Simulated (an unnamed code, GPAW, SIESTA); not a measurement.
**YN: programs and potentials compared**

```
Y N
1.0
     0.00000    2.43850    2.43850
     2.43850    0.00000    2.43850
     2.43850    2.43850    0.00000
Y N
1 1
Cartesian
  0.0000 0.0000 0.0000
  2.4385 2.4385 2.4385
```

Alike in all runs: task band structure; functional LDA; k mesh 9 × 9 × 9; occupations fermi-dirac, width 0.05 eV; no spin polarisation; no spin-orbit coupling. LDA stands for any of its common fits. Pressure is positive in compression and, in plane waves, holds the error of the finite cutoff.

```tsv
program and potentials	plane-wave cutoff (eV)	notes	pressure (GPa)
SIESTA, files PseudoDojo sr-lda-0.4.1-standard, DZP (energy shift 0.003 Ry; two zetas on semicore shells)	-	atomic basis	-4.21
unnamed code, all-electron LAPW, scalar-relativistic	-	-	-5.93
GPAW, the program's PAW data sets (release 1.2.1) made for this functional	800	-	-7.25
```

The pressure spans -7.25 (GPAW, the program's PAW data sets (release 1.2.1) made for this functional) to -4.21 GPa (SIESTA, files PseudoDojo sr-lda-0.4.1-standard, DZP (energy shift 0.003 Ry; two zetas on semicore shells)), with all-electron results at -5.93. Rows in atomic bases carry the error of their basis and grid, which can be large.

Differences between rows come from potentials, basis sets and numerical settings, since the functional is the same but for its coding. Runs on potential files found faulty are left out.

All three runs give a negative pressure, so at this volume the LDA crystal is under tension and would contract if relaxed. The cell lies close to the measured lattice constant of rock-salt YN, and the sign is what the usual LDA overbinding would produce: the functional favours the more uniform density of a compressed solid and so makes bonds too short. YN is held together by strong ionic attraction between the nominally trivalent ions, with some covalent mixing of Y 4d and N 2p states. This makes the lattice stiff, and even a slight mismatch in bond length appears as a pressure of several GPa.

The direction of the relaxation is therefore well supported, but its size is less certain. The all-electron value of -5.93 GPa lies between the other two, whose opposite deviations probably reflect different descriptions of the yttrium semicore shells and the basis. A pressure at a single volume doesn't fix the equilibrium lattice constant, which also depends on the compressibility.

Wall-clock times with 2 atoms in the input: LDA band structure in the unnamed code, 12 s on one thread of AMD EPYC 7R43 (Zen 3). The times give a sense of scale. The hosts were shared, and the unnamed code was a development build.
